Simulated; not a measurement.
# FeBiO3 (R-3m): notebook

One crystal, FeBiO3, is run at these levels: PBE; tasks: relaxation of cell and atoms.

Program: an electronic-structure code. These are calculated values, not measurements. Logs are shortened: lines on timing, memory, paths and dates and some standing lists are left out, and cuts for length are marked.

## Step 1: Starting point

It takes space group R-3m (No. 166, trigonal). Conventional cell: a = 5.569 Å, b = 5.569 Å, c = 6.893 Å, α = 90.00°, β = 90.00°, γ = 120.00°. Bi (site symmetry -3m) has 12 O at 2.78 to 2.80 Å as nearest neighbours. Fe (site symmetry -3m) has 6 O at 1.98 Å as nearest neighbours. Around O (site symmetry 2/m) lie 2 Fe at 1.98 Å.

Measurements of this composition are mostly on another form, of space group No. 161.

## Step 2: Relaxation of cell and atoms, PBE, collinear spin, ferromagnetic start

input.yaml

```yaml
crystal:
  lattice:
    - [2.7847143978, 1.6077556072, 2.2975621059]
    - [-2.7847143978, 1.6077556072, 2.2975621059]
    - [0.0, -3.2155112144, 2.2975621059]
  atoms:
    - { symbol: Bi, position: [0.0, 0.0, 0.0] }
    - { symbol: Fe, position: [0.5, 0.5, 0.5], spin: 3.0 }
    - { symbol: O, position: [0.5, 0.5, 0.0] }
    - { symbol: O, position: [0.5, 0.0, 0.5] }
    - { symbol: O, position: [0.0, 0.5, 0.5] }
hamiltonian:
  xc: pbe
  pseudopotentials: { kind: paw }
magnetization:
  spin_polarized: true
kpoints:
  mp_grid: { grid: [5, 5, 5] }
scf:
  occupations: { method: fermi_dirac, width: 0.05 }
output:
  forces: true
  stress: true
  eigenvalues: true
relax:
  f_tol: 0.01
  max_steps: 40
  cell: { stress_tol: 0.05 }
```

Potentials or basis: built-in PAW.

Command:

```sh
$ dft run input.yaml --threads 2 --pin off --max-ram 5632MiB --backend cpu --events-out ev --progress --plain --runs-dir out
```

Standard output:

```text
Warning: RAYON_NUM_THREADS=2 ignored (pool sized by the plan → 2); use --threads N
Engine: dft, aarch64-unknown-linux-gnu
Pseudopotentials: kind: paw
Pseudopotential: Bi, paw, valence charge 15, recommended cutoff 420 eV (normal), Bi.paw
Pseudopotential: Fe, paw, valence charge 16, recommended cutoff 420 eV (normal), Fe.paw
Pseudopotential: O, paw, valence charge 6, recommended cutoff 420 eV (normal), O.paw
Functional definition: PBE
  parameter kappa = 0.804
  parameter beta = 0.06672455060314922
  exchange = pbe_x(kappa = kappa, mu = beta*pi^2/3)
  correlation = pbe_c(beta = beta)
Crystal: 5 atoms, lattice volume = 61.719 Å³
Basis set: ecut = 420 eV, 1213 PW (Γ), exchange–correlation on 54×54×54 points (8 copies of the dense FFT grid, shifted against one another)
Bands: 32, of which v1, the nominal top of the filled ones, is band 25 counted from 1 (24 counted from 0)
Symmetry: 12 space group operations
Space group: R-3m (ITA 166), of the structure as read, at distance tolerance 4.0e-5 Å
Magnetic group: BNS 166.97 (UNI 1327), of the structure as read, at distance tolerance 4.0e-5 Å
k-points: 19 of 125
Non-local potential: Bi, projectors of the file, l = 0: 2, l = 1: 2, l = 2: 2, l = 3: 2
Non-local potential: Fe, projectors of the file, l = 0: 3, l = 1: 2, l = 2: 3, l = 3: 1
Non-local potential: O, projectors of the file, l = 0: 2, l = 1: 2, l = 2: 1
PAW form: soft (Blöchl's): semilocal exchange-correlation on the pseudo side does not see the compensation charge
PAW one-centre angular grid: Bi, 590 points (default); XC on 64 Gauss nodes
PAW one-centre angular grid: Fe, 590 points (default); XC on 64 Gauss nodes
PAW one-centre angular grid: O, 110 points (default); XC on 64 Gauss nodes
Initial density: superposition of atomic densities (chi_scale 0.1, normalization cell, long waves kept (reshape's long-wave potential 0.01 eV rms))
Starting moments: Σ|m| = 3 μB on 1 of 5 sites
Initial wavefunctions: pseudopotential atomic-orbital guess
Functional: x = pbe(κ = 0.804, μ = 0.2195149727645171), c = pbe(β = 0.06672455060314922)
SCF iter   1: F=—  HF=-18577.076902 eV  |F-HF|=—  |Δ(HF+E_count)|=         —  Δρ=6.37e-2 (↑6.37e-2 ↓3.05e-2)  dr2=5.20e0  dr2_m=3.53e-1  M=3.386 μB ∫|m|=3.394 μB  β_m=0.30  ethr=3.10e-3  ⟨swp⟩=5.1  Hψ=4430  notcnv=0  defer=2
Mixer restart at iter 1: flushing history
preconditioner: auto → Kerker (q_TF=auto, 2.625 Å⁻¹)  [metal: Δε(μ)=0.122 eV  Ē_g=15.131 eV  σ=0.050 eV  W_gap=0.49  n_scr=18 (ndim 8)  ℏωp=30.3 eV  f_vac=0.000  D(μ)=2.06/eV (n_scr^D=18)]
spin=Collinear: Kerker preconditioning applied to the charge; magnetization (m = ρ↑ − ρ↓) channel mixes plain (no charge-response kernel on spin).
SCF iter   2: F=—  HF=-18577.176981 eV  |F-HF|=—  |Δ(HF+E_count)|=   1.00e-1  Δρ=3.46e-2 (↑3.46e-2 ↓2.20e-2)  dr2=2.12e0  dr2_m=1.53e-1  M=3.375 μB ∫|m|=3.384 μB  β_m=0.46  ethr=3.10e-3  ⟨swp⟩=2.7  Hψ=2389  notcnv=0  defer=56
preconditioner: auto → Resta (q_TF=auto, 2.625 Å⁻¹)  ε∞=5.0  [insulator: Δε(μ)=0.144 eV  Ē_g=15.198 eV  σ=0.050 eV  W_gap=0.57  n_scr=18 (ndim 8)  ℏωp=30.3 eV  f_vac=0.000  D(μ)=1.92/eV (n_scr^D=18)  ε∞_Penn≈5.0]
spin=Collinear: Resta preconditioning applied to the charge; magnetization (m = ρ↑ − ρ↓) channel mixes plain (no charge-response kernel on spin).
SCF iter   3: F=—  HF=-18577.043552 eV  |F-HF|=—  |Δ(HF+E_count)|=   1.33e-1  Δρ=1.29e-2 (↑1.18e-2 ↓1.29e-2)  dr2=4.48e-1  dr2_m=1.54e-2  M=3.360 μB ∫|m|=3.377 μB  β_m=0.58  ethr=3.10e-3  ⟨swp⟩=2.1  Hψ=1781  notcnv=0  defer=60
SCF iter   4: F=—  HF=-18576.933861 eV  |F-HF|=—  |Δ(HF+E_count)|=   1.10e-1  Δρ=7.46e-3 (↑6.11e-3 ↓7.46e-3)  dr2=7.58e-2  dr2_m=9.20e-4  M=3.354 μB ∫|m|=3.391 μB  β_m=0.59  ethr=9.15e-4  ⟨swp⟩=2.4  Hψ=1967  notcnv=0  defer=58
SCF iter   5: F=—  HF=-18576.953993 eV  |F-HF|=—  |Δ(HF+E_count)|=         —  Δρ=8.89e-3 (↑1.71e-3 ↓8.89e-3)  dr2=4.12e-2  dr2_m=1.19e-2  M=3.408 μB ∫|m|=3.460 μB  β_m=0.59  ethr=1.55e-4  ⟨swp⟩=2.6  Hψ=2011  notcnv=0  defer=51
Mixer restart at iter 5: flushing history
SCF iter   6: F=—  HF=-18576.970343 eV  |F-HF|=—  |Δ(HF+E_count)|=   1.63e-2  Δρ=3.70e-3 (↑3.70e-3 ↓2.01e-3)  dr2=1.79e-3  dr2_m=3.70e-3  M=3.410 μB ∫|m|=3.462 μB  β_m=0.65  ethr=8.40e-5  ⟨swp⟩=2.0  Hψ=2324  notcnv=0  defer=51
SCF iter   7: F=—  HF=-18576.970869 eV  |F-HF|=—  |Δ(HF+E_count)|=   5.26e-4  Δρ=3.10e-3 (↑3.91e-4 ↓3.10e-3)  dr2=7.10e-3  dr2_m=1.25e-3  M=3.417 μB ∫|m|=3.478 μB  β_m=0.71  ethr=3.65e-6  ⟨swp⟩=2.2  Hψ=2525  notcnv=0  defer=44
SCF iter   8: F=—  HF=-18576.970888 eV  |F-HF|=—  |Δ(HF+E_count)|=   1.90e-5  Δρ=1.10e-3 (↑5.62e-4 ↓1.10e-3)  dr2=9.87e-4  dr2_m=7.19e-5  M=3.413 μB ∫|m|=3.474 μB  β_m=0.69  ethr=3.65e-6  ⟨swp⟩=2.0  Hψ=2351  notcnv=0  defer=44
SCF iter   9: F=—  HF=-18576.971103 eV  |F-HF|=—  |Δ(HF+E_count)|=   2.16e-4  Δρ=3.64e-4 (↑1.63e-4 ↓3.64e-4)  dr2=1.12e-4  dr2_m=8.28e-6  M=3.412 μB ∫|m|=3.474 μB  β_m=0.81  ethr=2.01e-6  ⟨swp⟩=2.2  Hψ=1721  notcnv=0  defer=41
SCF iter  10: F=—  HF=-18576.971131 eV  |F-HF|=—  |Δ(HF+E_count)|=   2.75e-5  Δρ=4.11e-5 (↑4.11e-5 ↓3.71e-5)  dr2=2.73e-6  dr2_m=1.30e-7  M=3.412 μB ∫|m|=3.474 μB  β_m=0.90  ethr=2.28e-7  ⟨swp⟩=1.9  Hψ=1600  notcnv=0  defer=41
SCF iter  11: F=—  HF=-18576.971568 eV  |F-HF|=—  |Δ(HF+E_count)|=   4.37e-4  Δρ=3.01e-5 (↑2.40e-5 ↓3.01e-5)  dr2=9.09e-7  dr2_m=4.80e-8  M=3.412 μB ∫|m|=3.474 μB  β_m=0.95  ethr=5.56e-9  ⟨swp⟩=2.1  Hψ=2188  notcnv=0  defer=41
[... 84 lines left out ...]
relax step   6: F+E_penalty+E_count = -18577.09977721 eV  Δ(F+E_penalty+E_count) = -6.867e-4 eV  max|allowed force component| = 1.074e-28 eV/Å  Δτ_max = 0.0000 Å  P = -0.001 GPa  Ω = 57.448 Å³  energy of the carried Pulay correction = +5.397e-4 eV  (7 SCF iters, dr2 threshold 4.06e-7 eV, accepted)
iter 1 solved again at ethr=4.93e-8 eV; its pass at ethr=3.10e-3 eV (dr2=2.41e-5 eV) is discarded
SCF iter   1: F=—  HF=-18577.099317 eV  |F-HF|=—  |Δ(HF+E_count)|=         —  Δρ=9.82e-6 (↑9.82e-6 ↓9.62e-6)  dr2=5.43e-8  dr2_m=4.18e-10  M=3.024 μB ∫|m|=3.084 μB  β_m=0.65  ethr=4.93e-8  ⟨swp⟩=4.0  Hψ=8426  notcnv=0
preconditioner: auto → Kerker (q_TF=auto, 2.508 Å⁻¹)  [metal: Δε(μ)=0.054 eV  Ē_g=15.721 eV  σ=0.050 eV  W_gap=0.26  n_scr=18 (ndim 8)  ℏωp=31.4 eV  f_vac=0.000  D(μ)=2.00/eV (n_scr^D=18)]
spin=Collinear: Kerker preconditioning applied to the charge; magnetization (m = ρ↑ − ρ↓) channel mixes plain (no charge-response kernel on spin).
SCF iter   2: F=—  HF=-18577.099334 eV  |F-HF|=—  |Δ(HF+E_count)|=   1.77e-5  Δρ=4.13e-6 (↑4.13e-6 ↓4.11e-6)  dr2=3.06e-8  dr2_m=2.38e-10  M=3.024 μB ∫|m|=3.084 μB  β_m=0.54  ethr=1.11e-10  ⟨swp⟩=2.8  Hψ=2213  notcnv=0
SCF iter   3: F=—  HF=-18577.099334 eV  |F-HF|=—  |Δ(HF+E_count)|=   4.96e-9  Δρ=2.38e-6 (↑2.22e-6 ↓2.38e-6)  dr2=9.07e-9  dr2_m=1.84e-10  M=3.024 μB ∫|m|=3.084 μB  β_m=0.77  ethr=6.24e-11  ⟨swp⟩=1.0  Hψ=1226  notcnv=0
SCF iter   4: F=—  HF=-18577.099334 eV  |F-HF|=—  |Δ(HF+E_count)|=   1.94e-9  Δρ=7.96e-7 (↑7.96e-7 ↓7.04e-7)  dr2=1.52e-9  dr2_m=1.32e-11  M=3.024 μB ∫|m|=3.084 μB  β_m=0.87  ethr=1.85e-11  ⟨swp⟩=2.5  Hψ=1718  notcnv=0
SCF iter   5: F=—  HF=-18577.099334 eV  |F-HF|=—  |Δ(HF+E_count)|=  9.82e-11  Δρ=4.57e-7 (↑2.83e-7 ↓4.57e-7)  dr2=8.54e-11  dr2_m=5.51e-11  M=3.024 μB ∫|m|=3.084 μB  β_m=0.93  ethr=3.10e-12  ⟨swp⟩=2.3  Hψ=1906  notcnv=0
SCF iter   6: F=—  HF=-18577.099334 eV  |F-HF|=—  |Δ(HF+E_count)|=  1.78e-10  Δρ=4.42e-7 (↑2.07e-7 ↓4.42e-7)  dr2=1.80e-10  dr2_m=9.02e-12  M=3.024 μB ∫|m|=3.084 μB  β_m=0.93  ethr=1.00e-12  ⟨swp⟩=1.4  Hψ=1364  notcnv=0
SCF iter   7: F=—  HF=-18577.099334 eV  |F-HF|=—  |Δ(HF+E_count)|=  1.20e-10  Δρ=1.41e-7 (↑1.41e-7 ↓1.21e-7)  dr2=5.10e-12  dr2_m=7.11e-12  M=3.024 μB ∫|m|=3.084 μB  β_m=0.97  ethr=1.00e-12  ⟨swp⟩=2.0  Hψ=2010  notcnv=0
SCF iter   8: F=-18577.099334 eV  HF=-18577.099334 eV  |F-HF|=3.64e-12  |Δ(HF+E_count)|=  1.46e-11  Δρ=3.61e-8 (↑3.61e-8 ↓2.78e-8)  dr2=1.54e-12  dr2_m=1.97e-14  M=3.024 μB ∫|m|=3.084 μB  ethr=1.00e-12  ⟨swp⟩=2.8  Hψ=3734  notcnv=0
SCF 7 converged in 8 iterations: F = -18577.099334 eV  dr2 = 1.54e-12
relax step   7: F+E_penalty+E_count = -18577.09933432 eV  Δ(F+E_penalty+E_count) = +4.429e-4 eV  max|allowed force component| = 3.240e-28 eV/Å  Δτ_max = 0.0000 Å  P = -0.011 GPa  Ω = 57.448 Å³  stress off target by 1.27e-2 GPa  SCF on the basis re-selected at this cell (its energy is not comparable with the rows above)  (8 SCF iters)
basis re-selected at this cell: Δ(F+E_penalty+E_count) = +4.429e-4 eV, ΔP = -0.010 GPa vs the last step (what re-selecting the basis moved, of the pressure what is left beyond the Pulay correction that the steps carried, after the strain that the cell walked since its last selection, with what the two solves' SCF thresholds leave and, on support functions, any second-order correction that the steps lacked; it is no measure of the basis error at this ecutwfc). This SCF's stress stands 1.27e-2 GPa from its target on what of the cell is left free (relax.cell.stress_tol is 5.00e-2 GPa) and its largest allowed force component is 3.24e-28 eV/Å (relax.f_tol is 1.00e-2 eV/Å): within both
SCF converged after 8 iterations
Magnetization: 3.0237 μB (26.0119 up, 22.9881 down)
Absolute magnetization: 3.0866 μB (∫|ρ↑−ρ↓|, with the PAW one-centre terms)
Spin contamination: 0.0597 ħ² per cell (⟨S²⟩ above its minimum at these occupations)
Per-site moments (μB) at R_I (Å): [(0.008931405753219754, 1.1254599599062387), (2.511871583627955, 0.795826688069488), (0.0769343464432006, 0.795826688069488), (0.07693434644320085, 0.795826688069488), (0.07693434644320067, 0.795826688069488)]
Free energy (F): -18577.099334 eV
Harris-Foulkes:  -18577.099334 eV  (|F-HF|=3.64e-12)
Internal energy: -18577.082401 eV  (E = F + TS)
E sigma→0 (E₀):  -18577.090868 eV
Entropy (-TS):   -0.016934 eV (-3.387 meV/atom)
Fermi energy:    14.005774 eV
--- Per-component energies (eV) ---
  E_band       = -293.917396
  E_kinetic    = 1167.233842
  E_local      = -4717.581805  (includes V_loc(G=0)·N_el)
  E_nonlocal   = 929.314315
  E_hartree    = 1795.853593
  E_xc         = -490.046130
  E_vxc        = -577.652379  (∫ρ·V_xc dr)
  E_paw        = -12500.473491  (= ΣΔE_a)
  E_vpaw       = -686.946381  (= ΣTr[D̂ρ^β])
  E_aug_tail   = 0.007918  (compensation charges beyond the density's cutoff)
  E_ewald      = -4761.390644
  E_smearing   = -0.016934  (= −TS)
  E_closure    = 0.000000  (closes the sum)
  Σ components = -18577.099334   (vs F -18577.099334, Δ=0.00e0)
--- Forces (eV/Å), atoms counted from 1 ---
  atom   1  Bi     0.00000000     0.00000000    -0.00000000
  atom   2  Fe     0.00000000     0.00000000     0.00000000
  atom   3  O      0.00000000     0.00000000     0.00000000
  atom   4  O      0.00000000     0.00000000    -0.00000000
  atom   5  O     -0.00000000     0.00000000    -0.00000000
  max |Σ_I F_I| component: 3.99e-28 eV/Å
--- Stress (GPa, compression-positive) ---
       -0.010001      -0.000000      -0.000000
       -0.000000      -0.010001      -0.000000
       -0.000000      -0.000000      -0.012686
  P = ⅓ Tr σ = -0.0109 GPa (-0.109 kbar)
--- Band table (eV; the first three rows and the last of 38) ---
  k-point 0 ↑: bands = ["-75.7594", "-41.7920", "-41.7920", "-41.7920", "-10.5370", "-10.5370", "-10.4546", "-10.4546", "-10.4546", "-6.5812", "-4.4921", "-4.4921", "3.3396", "7.2324", "7.2324", "7.2325", "10.5253", "10.5253", "10.5254", "10.5617", "10.5617", "10.5617", "10.9293", "10.9294", "10.9294", "11.8498", "11.8498", "18.0590", "18.0592", "18.0592", "21.2400", "21.2400"]
  k-point 1 ↑: bands = ["-75.7594", "-41.7927", "-41.7920", "-41.7919", "-10.5309", "-10.5181", "-10.4615", "-10.4615", "-10.4541", "-6.3716", "-4.5926", "-4.4984", "2.9079", "7.4088", "7.4307", "7.4308", "9.5970", "9.5970", "10.1175", "10.3892", "10.5634", "10.8712", "10.8714", "11.5586", "11.5586", "11.8500", "13.1250", "16.2764", "17.5747", "17.5749", "21.8713", "22.4436"]
  k-point 2 ↑: bands = ["-75.7594", "-41.7938", "-41.7919", "-41.7918", "-10.5210", "-10.4876", "-10.4727", "-10.4727", "-10.4533", "-5.8837", "-4.9149", "-4.5086", "2.4173", "6.8759", "7.9439", "7.9440", "8.7311", "8.7311", "10.1835", "10.5660", "10.9733", "11.0295", "11.0297", "11.8501", "12.0981", "12.0981", "13.7919", "14.2023", "16.8693", "16.8696", "23.1122", "24.1346"]
  k-point 18 ↓: bands = ["-72.5698", "-38.6866", "-38.6866", "-38.6866", "-10.5131", "-10.5117", "-10.5117", "-10.4431", "-10.4431", "-4.6825", "-4.4769", "-4.4768", "2.7173", "6.3963", "6.5042", "6.5043", "7.3311", "8.1984", "8.1984", "11.7186", "11.7187", "11.8017", "14.2234", "14.3847", "14.3847", "17.0580", "17.6400", "17.6401", "17.6943", "17.6944", "23.6493", "23.6496"]
--- Relaxed structure (5 steps of the walk, 5 accepted, 2 SCFs on fresh bases) ---
  F+E_penalty+E_count = -18577.09933432 eV   max|allowed force component| = 3.240e-28 eV/Å   (the final SCF, on the basis selected at the relaxed cell)
  cell:  # Å, volume = 57.4478 Å³
    - [2.728387781590882, 1.5752354201551817, 2.2277723560447726]
    - [-2.728387781590882, 1.5752354201551817, 2.2277723560447726]
    - [-3.440367585435466e-33, -3.1504708403103634, 2.2277723560447726]
  atoms:
    - { symbol: Bi, position: [-3.0818195452573025e-34, -7.862017513948967e-34, -5.821149962833868e-34] }
    - { symbol: Fe, position: [0.4999999999999999, 0.4999999999999999, 0.4999999999999999] }
    - { symbol: O, position: [0.5, 0.5, 0.0] }
    - { symbol: O, position: [0.5, 0.0, 0.5] }
    - { symbol: O, position: [0.0, 0.5, 0.5] }
```

It took 18 s on 2 threads of Arm Neoverse V2, shared host; peak memory 0.39 GiB.

Results:

* Free energy: -18577.0993 eV
* Relaxed volume: 11.49 Å³/atom
* Relaxed cell: a = 3.859 Å, b = 3.859 Å, c = 3.859 Å, α = 90.00°, β = 90.00°, γ = 90.00°
* Space group after relaxing (to 0.05 Å): Pm-3m (No. 221)
* Energy gained by relaxing: 25.6 meV/atom
* Ionic steps: 7
* Pressure after relaxing: 0.0 GPa
* Band gap on the k mesh: none (metal or under the smearing width)
* Net moment: 3.02 μB per cell
* Absolute moment: 3.09 μB per cell
* Site moments: Bi +0.01; Fe +2.51; O +0.08 μB

Step by step:
| step | energy change (eV) | largest force (eV/Å) | volume (Å³) |
| --- | --- | --- | --- |
| 1 | 0.0000 | 0.0000 | 61.72 |
| 2 | -0.1247 | 0.0000 | 58.67 |
| 3 | -0.1406 | 0.0000 | 57.33 |
| 4 | -0.1401 | 0.0000 | 57.57 |
| 5 | -0.1275 | 0.0000 | 57.57 |
| 6 | -0.1282 | 0.0000 | 57.45 |
| 7 | -0.1278 | 0.0000 | 57.45 |

Final structure:
```
CELL_PARAMETERS angstrom
2.72839 1.57524 2.22777
-2.72839 1.57524 2.22777
0.00000 -3.15047 2.22777
ATOMIC_POSITIONS crystal
Bi 0.00000 0.00000 0.00000
Fe 0.50000 0.50000 0.50000
O 0.50000 0.50000 0.00000
O 0.50000 0.00000 0.50000
O 0.00000 0.50000 0.50000
```

Caveat: the plane-wave basis is chosen anew once the cell has moved, so the energies of steps on either side of that aren't comparable; the pressure holds a Pulay correction of +0.7 GPa for the finite cutoff; spin-orbit coupling is left out, which moves the levels of the heavy elements; a cell with one magnetic atom can't hold antiferromagnetic order, which such compounds often take; semilocal functionals often make such compounds metallic where correlation or magnetic order opens a gap, which also shifts bond lengths.

[end of part 1 of 2]
